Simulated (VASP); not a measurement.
Crystal: Ti3AlC.

```
Ti Al C
1.0
     4.16994    0.00000    0.00000
     0.00000    4.16994    0.00000
     0.00000    0.00000    4.16994
Ti Al C
3 1 1
Direct
  0.00000 0.50000 0.50000
  0.50000 0.00000 0.50000
  0.50000 0.50000 0.00000
  0.00000 0.00000 0.00000
  0.50000 0.50000 0.50000
```

The cell comes from a database or a generator and needn't be the stable form of this composition.

```yaml
Program: VASP 6.6.1
Task: relaxation of cell and atoms
Functional: PBEsol
Potentials_or_basis: VASP PAW PBE potentials, release 64 (Ti_sv, Al, C)
Cutoff: 600 eV
k_mesh: 5 × 5 × 5
Occupations: fermi-dirac, width 0.05 eV
Spin: no spin polarisation
```

At the start: pressure -3.2 GPa; volume 14.50 Å³/atom.

Task: How do energy, volume and symmetry change on relaxing?

Result: Over 3 steps the energy falls by 3.0 meV/atom and the volume is 14.20 Å³/atom (-2.1 %); space group Pm-3m (No. 221, to 0.05 Å).

Step by step:
| step | energy change (eV) | largest force (eV/Å) | pressure (GPa) | volume (Å³) |
| --- | --- | --- | --- | --- |
| 1 | 0.0000 | 0.0000 | -3.22 | 72.51 |
| 2 | 0.0022 | 0.0000 | 3.80 | 69.49 |
| 3 | -0.0151 | 0.0000 | 0.02 | 71.02 |

Final structure:
```xyz
5
Lattice="4.1412 0.0000 0.0000 0.0000 4.1412 0.0000 0.0000 0.0000 4.1412" Properties=species:S:1:pos:R:3 pbc="T T T"
Ti    0.0000    2.0706    2.0706
Ti    2.0706    0.0000    2.0706
Ti    2.0706    2.0706    0.0000
Al    0.0000    0.0000    0.0000
C     2.0706    2.0706    2.0706
```

Caveat: the PAW data sets were made with another functional, which shifts forces and pressure a little.

Cost: the PBEsol cell relaxation behind this (5 atoms in its input) took 82 s on one MPI rank of Intel Xeon Platinum 8488C (Sapphire Rapids). Command: `mpirun -np 1 vasp_std > vasp.out`. The host was shared, so the time is rough.
